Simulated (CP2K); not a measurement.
Crystal: HfTe2.

```
Hf Te
1.0
     3.99240    0.00000    0.00000
    -1.99620    3.45752    0.00000
     0.00000    0.00000    7.03236
Hf Te
1 2
Direct
  0.00000 0.00000 0.00000
  0.66667 0.33333 0.75270
  0.33333 0.66667 0.24730
```

The cell is a database's computed one.

Base run:

* Program: CP2K 2026.2
* Functional: PBE
* Potentials or basis: GTH_POTENTIALS Hf GTH-PBE-q12, Te GTH-PBE-q6; DZVP-MOLOPT-SR-GTH basis
* Density cutoff: 6123 eV
* k mesh: 6 × 6 × 3
* Occupations: fermi-dirac, width 0.05 eV
* Spin: no spin polarisation

Its results: band gap on the k mesh none (metal or under the smearing width); largest force 0.274 eV/Å.

The run is repeated on the same cell with these changes: hubbard terms from none to Hf d U = 2.0 eV. What comes out?

Band gap on the k mesh 0.09 eV, indirect (least direct gap 0.82 eV); largest force 0.313 eV/Å.

The U term pushes filled and empty states of the shell apart.

Caveats: the basis of atomic orbitals isn't converged, which shifts pressures, moduli and gaps; this program's U acts on Mulliken populations of all basis functions of the shell, so it isn't the U of plane-wave codes (some runs); energies scatter by some meV and the pressure isn't listed (some runs); spin-orbit coupling is left out, which moves the levels of the heavy elements (some runs); an odd mesh through Γ misses points on the zone boundary, where band edges often lie (some runs).

Wall times with 3 atoms in the input: PBE single point, 21 s; PBE+U single point, 24 s. They ran on one thread of Intel Xeon 6975P-C (Granite Rapids). Launch command: `OMP_NUM_THREADS=1 cp2k.psmp -i hfte2_scf.inp -o hfte2_scf.out`. Each time covers all that its run computed. The hosts were shared with other jobs, which can slow a run.
